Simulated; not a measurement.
## TiNi: relaxation of cell and atoms with BLYP+D3(BJ)

Crystal: TiNi.

```
Ni Ti
1.0
     2.98807    0.00000    0.00000
     0.00000    2.98807    0.00000
     0.00000    0.00000    2.98807
Ni Ti
1 1
Direct
  0.00000 0.00000 0.00000
  0.50000 0.50000 0.50000
```

The cell comes from a database or a generator and needn't be the stable form of this composition.

| Quantity | Value |
| --- | --- |
| Program | unnamed code |
| Task | relaxation of cell and atoms |
| Functional | BLYP |
| Dispersion | D3(BJ) |
| Potentials or basis | built-in PAW |
| Cutoff | 420 eV (not typed: the program's choice for these potentials) |
| k mesh | 9 × 9 × 9 |
| Occupations | fermi-dirac, width 0.05 eV |
| Spin | collinear spin, ferromagnetic start |
| Starting moments | [1.0, 1.0] μB |

```
Relaxed volume                         : 12.78 Å³/atom
Relaxed cell                           : a = 2.946 Å, b = 2.946 Å, c = 2.946 Å, α = 90.00°, β = 90.00°, γ = 90.00°
Space group after relaxing (to 0.05 Å) : Pm-3m (No. 221)
Energy gained by relaxing              : 12.6 meV/atom
Ionic steps                            : 4
Pressure after relaxing                : 0.0 GPa
Net moment                             : 0.00 μB per cell
Absolute moment                        : 0.00 μB per cell
```

The path:
```
step  energy change (eV)  largest force (eV/Å)  volume (Å³)
   1              0.0000                0.0000        26.68
   2             -0.0255                0.0000        25.61
   3             -0.0256                0.0000        25.56
   4             -0.0252                0.0000        25.56
```

Final structure:
```
Ni Ti
1.0
     2.94563    0.00000    0.00000
     0.00000    2.94563    0.00000
     0.00000    0.00000    2.94563
Ni Ti
1 1
Direct
  0.00000 0.00000 0.00000
  0.50000 0.50000 0.50000
```

Run time: 3.7 s on 2 threads of Intel(R) Xeon(R) 6975P-C (Granite Rapids), with other jobs on the host, peak memory 0.39 GiB.

Caveat: the plane-wave basis is chosen anew once the cell has moved, so the energies of steps on either side of that aren't comparable; the PAW data sets come from PBE, with cores solved anew for the run's functional, which leaves a small shift of forces and pressure; the starting moments weren't kept.
